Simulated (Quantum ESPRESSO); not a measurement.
Input of a Quantum ESPRESSO 7.5 run:

pw.in

```
&CONTROL
  calculation = 'scf'
  prefix = 'pwscf'
  outdir = './tmp'
  pseudo_dir = './pseudo'
  tprnfor = .true.
  tstress = .true.
  disk_io = 'low'
/
&SYSTEM
  ibrav = 0
  nat = 2
  ntyp = 2
  ecutwfc = 68
  ecutrho = 544
  nbnd = 16
  occupations = 'smearing'
  smearing = 'fd'
  degauss = 0.00367493
/
&ELECTRONS
  conv_thr = 4d-10
  electron_maxstep = 120
  mixing_beta = 0.5
/
ATOMIC_SPECIES
Sn   118.7100 sn_pbesol_v1.4.uspp.F.UPF
S     32.0600 s_pbesol_v1.4.uspp.F.UPF
CELL_PARAMETERS angstrom
   0.0000000000    2.9000000000    2.9000000000
   2.9000000000    0.0000000000    2.9000000000
   2.9000000000    2.9000000000    0.0000000000
ATOMIC_POSITIONS crystal
Sn     0.5000000000    0.5000000000    0.5000000000
S      0.0000000000    0.0000000000    0.0000000000
K_POINTS automatic
8 8 8 0 0 0
```

File pp_density.in:

```
&INPUTPP
  prefix = 'pwscf'
  outdir = './tmp'
  filplot = 'density.dat'
  plot_num = 0
/
&PLOT
  nfile = 1
  filepp(1) = 'density.dat'
  iflag = 3
  output_format = 6
  fileout = 'density.cube'
/
```

pp_potential.in

```
&INPUTPP
  prefix = 'pwscf'
  outdir = './tmp'
  filplot = 'potential.dat'
  plot_num = 11
/
&PLOT
  nfile = 1
  filepp(1) = 'potential.dat'
  iflag = 3
  output_format = 6
  fileout = 'potential.cube'
/
```

Potentials or basis: GBRV 1.5 PBEsol.

The run is started by

```console
$ OMP_NUM_THREADS=1 mpirun -n 2 pw.x -nk 2 -in pw.in > pw.out
$ OMP_NUM_THREADS=1 mpirun -n 1 pp.x -in pp_density.in > pp_density.out
$ OMP_NUM_THREADS=1 mpirun -n 1 pp.x -in pp_potential.in > pp_potential.out
```

Q: What does it give for the pressure?

A: -1.9 GPa.

Q: What does it give for the band gap on the k mesh?

A: 0.66 eV, indirect (least direct gap 0.72 eV).

Caveat: spin-orbit coupling is left out, which moves the levels of the heavy elements. A k mesh can miss the band edges.

Run time: the PBEsol single point behind this (2 atoms in its input) took 34 s on 2 MPI ranks of Arm Neoverse V1. The host was shared with other jobs, which can slow a run.
